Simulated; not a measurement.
# LuN (Fm-3m): convergence with smearing width

Aim: find how far smearing width must go before the results for LuN settle, at PBE. This setting moves, with any that are tied to it; all else stays.

Program: an electronic-structure code. These are calculated values, not measurements. Logs are shortened: lines on timing, memory, paths and dates and some standing lists are left out, and cuts for length are marked.

## 1. The structure

The structure is cubic, space group Fm-3m (No. 225). The conventional cell has a = 4.766 Å, b = 4.766 Å, c = 4.766 Å, α = 90.00°, β = 90.00°, γ = 90.00°. Around Lu (site symmetry m-3m) lie 6 N at 2.38 Å. N (site symmetry m-3m) has 6 Lu at 2.38 Å as nearest neighbours.

## 2. With smearing width 0.3 eV

Input file input.yaml:

```yaml
crystal:
  lattice:
    - [0.0, 2.383, 2.383]
    - [2.383, 0.0, 2.383]
    - [2.383, 2.383, 0.0]
  atoms:
    - { symbol: Lu, position: [0.0, 0.0, 0.0] }
    - { symbol: "N", position: [0.5, 0.5, 0.5] }
hamiltonian:
  xc: pbe
  pseudopotentials: { kind: nc, accuracy: standard }
kpoints:
  mp_grid: { grid: [8, 8, 8] }
scf:
  occupations: { method: fermi_dirac, width: 0.3 }
output:
  forces: true
  stress: true
  eigenvalues: true
```

Potentials or basis: PseudoDojo standard (PBE files).

Started as:

```
$ dft run input.yaml --threads 2 --pin off --max-ram 5632MiB --backend cpu --events-out ev --progress --plain --runs-dir out
```

Wall time 2.8 s (2 threads of Intel Xeon Platinum 8488C (Sapphire Rapids), shared host); peak memory 0.44 GiB.

What came out:

- Free energy: -6993.1415 eV
- Pressure: -1.1 GPa
- Band gap on the k mesh: none (metal or under the smearing width)

## 3. With smearing width 0.2 eV

Changes to input.yaml since step 2:

```diff
@@ -14,3 +14,3 @@
 scf:
-  occupations: { method: fermi_dirac, width: 0.3 }
+  occupations: { method: fermi_dirac, width: 0.2 }
 output:
```

Potentials or basis: PseudoDojo standard (PBE files).

Started as:

```
$ dft run input.yaml --threads 2 --pin off --max-ram 5632MiB --backend cpu --events-out ev --progress --plain --runs-dir out
```

Wall time 1.3 s (2 threads of Intel Xeon Platinum 8488C (Sapphire Rapids), shared host); peak memory 0.43 GiB.

Results:

| Item | Value |
| --- | --- |
| Free energy | -6993.1279 eV |
| Pressure | -0.9 GPa |
| Band gap on the k mesh | none (metal or under the smearing width) |

## 4. With smearing width 0.15 eV

Changes to input.yaml since step 3:

```diff
@@ -14,3 +14,3 @@
 scf:
-  occupations: { method: fermi_dirac, width: 0.2 }
+  occupations: { method: fermi_dirac, width: 0.15 }
 output:
```

Started as:

```
$ dft run input.yaml --threads 2 --pin off --max-ram 5632MiB --backend cpu --events-out ev --progress --plain --runs-dir out
```

Run time: 1.3 s. Hardware: 2 threads of Intel Xeon Platinum 8488C (Sapphire Rapids), shared host; peak memory 0.44 GiB.

Results:

```
Free energy            : -6993.1243 eV
Pressure               : -0.9 GPa
Band gap on the k mesh : none (metal or under the smearing width)
```

## 5. With smearing width 0.1 eV

Changes to input.yaml since step 4:

```diff
@@ -14,3 +14,3 @@
 scf:
-  occupations: { method: fermi_dirac, width: 0.15 }
+  occupations: { method: fermi_dirac, width: 0.1 }
 output:
```

Started as:

```
$ dft run input.yaml --threads 2 --pin off --max-ram 5632MiB --backend cpu --events-out ev --progress --plain --runs-dir out
```

Wall time 1.3 s (2 threads of Intel Xeon Platinum 8488C (Sapphire Rapids), shared host); peak memory 0.44 GiB.

What came out:

- Free energy: -6993.1221 eV
- Pressure: -0.8 GPa
- Band gap on the k mesh: none (metal or under the smearing width)

## 6. With smearing width 0.05 eV

Changes to input.yaml since step 5:

```diff
@@ -14,3 +14,3 @@
 scf:
-  occupations: { method: fermi_dirac, width: 0.1 }
+  occupations: { method: fermi_dirac, width: 0.05 }
 output:
```

Potentials or basis: PseudoDojo standard (PBE files).

Started as:

```
$ dft run input.yaml --threads 2 --pin off --max-ram 5632MiB --backend cpu --events-out ev --progress --plain --runs-dir out
```

It took 1.6 s on 2 threads of Intel Xeon Platinum 8488C (Sapphire Rapids), shared host; peak memory 0.43 GiB.

Results (log left out):

```
Free energy            : -6993.1210 eV
Pressure               : -0.8 GPa
Band gap on the k mesh : none (metal or under the smearing width)
```

## 7. With smearing width 0.025 eV

Changes to input.yaml since step 6:

```diff
@@ -14,3 +14,3 @@
 scf:
-  occupations: { method: fermi_dirac, width: 0.05 }
+  occupations: { method: fermi_dirac, width: 0.025 }
 output:
```

Started as:

```
$ dft run input.yaml --threads 2 --pin off --max-ram 5632MiB --backend cpu --events-out ev --progress --plain --runs-dir out
```

Run time: 1.3 s. Hardware: 2 threads of Intel Xeon Platinum 8488C (Sapphire Rapids), shared host; peak memory 0.43 GiB.

Results (log left out):

- Free energy: -6993.1207 eV
- Pressure: -0.9 GPa
- Band gap on the k mesh: none (metal or under the smearing width)

## 8. With smearing width 0.01 eV

Changes to input.yaml since step 7:

```diff
@@ -14,3 +14,3 @@
 scf:
-  occupations: { method: fermi_dirac, width: 0.025 }
+  occupations: { method: fermi_dirac, width: 0.01 }
 output:
```

Started as:

```
$ dft run input.yaml --threads 2 --pin off --max-ram 5632MiB --backend cpu --events-out ev --progress --plain --runs-dir out
```

Wall time 1.3 s (2 threads of Intel Xeon Platinum 8488C (Sapphire Rapids), shared host); peak memory 0.43 GiB.

It converged, with:

```yaml
Free_energy: -6993.1206 eV
Pressure: -0.9 GPa
Band_gap_on_the_k_mesh: none (metal or under the smearing width)
```

## 9. With smearing width 0.005 eV

Changes to input.yaml since step 8:

```diff
@@ -14,3 +14,3 @@
 scf:
-  occupations: { method: fermi_dirac, width: 0.01 }
+  occupations: { method: fermi_dirac, width: 0.005 }
 output:
```

Potentials or basis: PseudoDojo standard (PBE files).

Started as:

```
$ dft run input.yaml --threads 2 --pin off --max-ram 5632MiB --backend cpu --events-out ev --progress --plain --runs-dir out
```

Standard output:

```text
Warning: RAYON_NUM_THREADS=2 ignored (pool sized by the plan → 2); use --threads N
Engine: dft, x86_64-unknown-linux-gnu
Pseudopotentials: kind: nc
Pseudopotential: Lu, nc, valence charge 25, recommended cutoff 1360.569312 eV (normal), Lu.nc.paw (PseudoDojo's, or run here from an input of PseudoDojo's; its table is named by hamiltonian.pseudopotentials.accuracy)
Pseudopotential: N, nc, valence charge 5, recommended cutoff 1142.878222 eV (normal), N.nc.paw (PseudoDojo's, or run here from an input of PseudoDojo's; its table is named by hamiltonian.pseudopotentials.accuracy)
Functional definition: PBE
  parameter kappa = 0.804
  parameter beta = 0.06672455060314922
  exchange = pbe_x(kappa = kappa, mu = beta*pi^2/3)
  correlation = pbe_c(beta = beta)
Crystal: 2 atoms, lattice volume = 27.065 Å³
Basis set: ecut = 1360.569312 eV, 3119 PW (Γ), exchange–correlation on 90×90×90 points (8 copies of the dense FFT grid, shifted against one another)
Bands: 19, of which v1, the nominal top of the filled ones, is band 15 counted from 1 (14 counted from 0)
Symmetry: 48 space group operations
Space group: Fm-3m (ITA 225), of the structure as read, at distance tolerance 3.0e-5 Å
k-points: 29 of 512
Non-local potential: Lu, projectors of the file, l = 0: 2, l = 1: 2, l = 2: 2, l = 3: 2
Non-local potential: N, projectors of the file, l = 0: 2, l = 1: 2
Initial density: superposition of atomic densities (chi_scale 0.1, normalization cell, long waves kept (reshape's long-wave potential 0.00 eV rms))
Initial wavefunctions: pseudopotential atomic-orbital guess
Functional: x = pbe(κ = 0.804, μ = 0.2195149727645171), c = pbe(β = 0.06672455060314922)
SCF iter   1: F=—  HF=-6993.248514 eV  |F-HF|=—  |Δ(HF+E_count)|=         —  Δρ=5.17e-2  dr2=6.65e-1  ethr=3.10e-3  ⟨swp⟩=5.1  Hψ=2496  notcnv=0
preconditioner: auto → none  [insulator: Δε(μ)=0.372 eV  Ē_g=14.719 eV  σ=0.005 eV  W_gap=1.00  n_scr=14 (ndim 8)  ℏωp=37.8 eV  f_vac=0.000  D(μ)=0.00/eV (n_scr^D=0)  ε∞_Penn≈7.6]
SCF iter   2: F=—  HF=-6993.154294 eV  |F-HF|=—  |Δ(HF+E_count)|=   9.42e-2  Δρ=3.60e-2  dr2=2.01e-1  ethr=2.22e-3  ⟨swp⟩=2.4  Hψ=1233  notcnv=0
SCF iter   3: F=—  HF=-6993.126650 eV  |F-HF|=—  |Δ(HF+E_count)|=   2.76e-2  Δρ=1.55e-2  dr2=6.49e-2  ethr=6.72e-4  ⟨swp⟩=2.6  Hψ=991  notcnv=0
SCF iter   4: F=—  HF=-6993.120987 eV  |F-HF|=—  |Δ(HF+E_count)|=   5.66e-3  Δρ=6.46e-3  dr2=8.65e-3  ethr=2.16e-4  ⟨swp⟩=2.1  Hψ=905  notcnv=0
SCF iter   5: F=—  HF=-6993.120472 eV  |F-HF|=—  |Δ(HF+E_count)|=   5.15e-4  Δρ=1.78e-3  dr2=7.42e-4  ethr=2.88e-5  ⟨swp⟩=2.8  Hψ=1094  notcnv=0
SCF iter   6: F=—  HF=-6993.120492 eV  |F-HF|=—  |Δ(HF+E_count)|=   2.05e-5  Δρ=2.40e-4  dr2=7.51e-6  ethr=2.47e-6  ⟨swp⟩=2.4  Hψ=1012  notcnv=0
SCF iter   7: F=—  HF=-6993.120634 eV  |F-HF|=—  |Δ(HF+E_count)|=   1.42e-4  Δρ=5.08e-5  dr2=4.33e-7  ethr=2.50e-8  ⟨swp⟩=2.1  Hψ=901  notcnv=0
SCF iter   8: F=-6993.120634 eV  HF=-6993.120634 eV  |F-HF|=4.26e-9  |Δ(HF+E_count)|=   7.58e-8  Δρ=5.94e-6  dr2=5.43e-9  ethr=3.33e-10  ⟨swp⟩=5.9  Hψ=2720  notcnv=0
SCF 1 converged in 8 iterations: F = -6993.120634 eV  dr2 = 5.43e-9
SCF converged after 8 iterations
Free energy (F): -6993.120634 eV
Harris-Foulkes:  -6993.120634 eV  (|F-HF|=4.26e-9)
Internal energy: -6993.120634 eV  (E = F + TS)
E sigma→0 (E₀):  -6993.120634 eV
Entropy (-TS):   -0.000000 eV (-0.000 meV/atom)
Fermi energy:    17.675577 eV
--- Per-component energies (eV) ---
  E_band       = 183.383010
  E_kinetic    = 4372.198139
  E_local      = -5934.381101  (includes V_loc(G=0)·N_el)
  E_nonlocal   = -1493.970304
  E_hartree    = 2071.963766
  E_xc         = -1095.356408
  E_vxc        = -904.395064  (∫ρ·V_xc dr)
  E_ewald      = -4913.574726
  E_smearing   = -0.000000  (= −TS)
  E_closure    = 0.000000  (closes the sum)
  Σ components = -6993.120634   (vs F -6993.120634, Δ=0.00e0)
--- Forces (eV/Å), atoms counted from 1 ---
  atom   1  Lu    -0.00000000     0.00000000    -0.00000000
  atom   2  N      0.00000000    -0.00000000    -0.00000000
  max |Σ_I F_I| component: 3.35e-29 eV/Å
--- Stress (GPa, compression-positive) ---
       -0.890121      -0.000000      -0.000000
        0.000000      -0.890121       0.000000
        0.000000      -0.000000      -0.890121
  P = ⅓ Tr σ = -0.8901 GPa (-8.901 kbar)
--- Band table (eV; the first three rows and the last of 29) ---
  k-point 0: bands = ["-37.0081", "-7.4291", "-7.4291", "-7.4291", "3.6978", "14.1885", "14.1885", "14.1885", "14.3292", "14.5386", "14.5386", "14.5386", "17.7223", "17.7223", "17.7223", "20.8963", "20.8963", "20.8963", "21.0316"]
  k-point 1: bands = ["-37.0015", "-7.5606", "-7.4397", "-7.4397", "3.9746", "14.1132", "14.2047", "14.2047", "14.3389", "14.5207", "14.5207", "14.5392", "16.6664", "17.1589", "17.1589", "20.9784", "21.3303", "21.3303", "22.1099"]
  k-point 2: bands = ["-36.9854", "-7.8610", "-7.4651", "-7.4651", "4.6594", "13.7540", "14.2620", "14.2620", "14.3646", "14.4826", "14.4826", "14.5407", "15.2271", "16.1603", "16.1603", "21.4069", "22.4255", "22.4255", "23.8494"]
  k-point 28: bands = ["-36.9477", "-7.8930", "-7.8930", "-7.7250", "5.0321", "14.0466", "14.3825", "14.3825", "14.4614", "14.4916", "14.4916", "14.5564", "15.2910", "15.4403", "15.4403", "21.8886", "21.8886", "25.7744", "26.4165"]
```

Wall time 1.3 s (2 threads of Intel Xeon Platinum 8488C (Sapphire Rapids), shared host); peak memory 0.44 GiB.

Results:

| Property | Result |
| --- | --- |
| Free energy | -6993.1206 eV |
| Pressure | -0.9 GPa |

## 10. The series at a glance

```tsv
smearing width	energy less the tightest run, at zero smearing (meV/atom)	pressure (GPa)	SCF cycles	CPU time (s)	peak memory (GiB)
0.3 eV	3.97	-1.05	8	4.2	0.44
0.2 eV	0.82	-0.93	8	2.5	0.43
0.15 eV	0.29	-0.87	8	2.5	0.44
0.1 eV	0.04	-0.82	8	2.5	0.44
0.05 eV	-0.01	-0.82	8	3	0.43
0.025 eV	0.02	-0.86	8	2.5	0.43
0.01 eV	0.00	-0.89	8	2.5	0.43
0.005 eV	0.00	-0.89	8	2.5	0.44
```

Against the tightest run, the energy stays within 1 meV/atom from 0.2 eV on; the pressure stays within 0.1 GPa from 0.2 eV on. Narrower smearing needs a denser k mesh, so at a fixed mesh the narrowest width isn't the most accurate. The tightest run that finished is the yardstick and may itself not be fully converged.
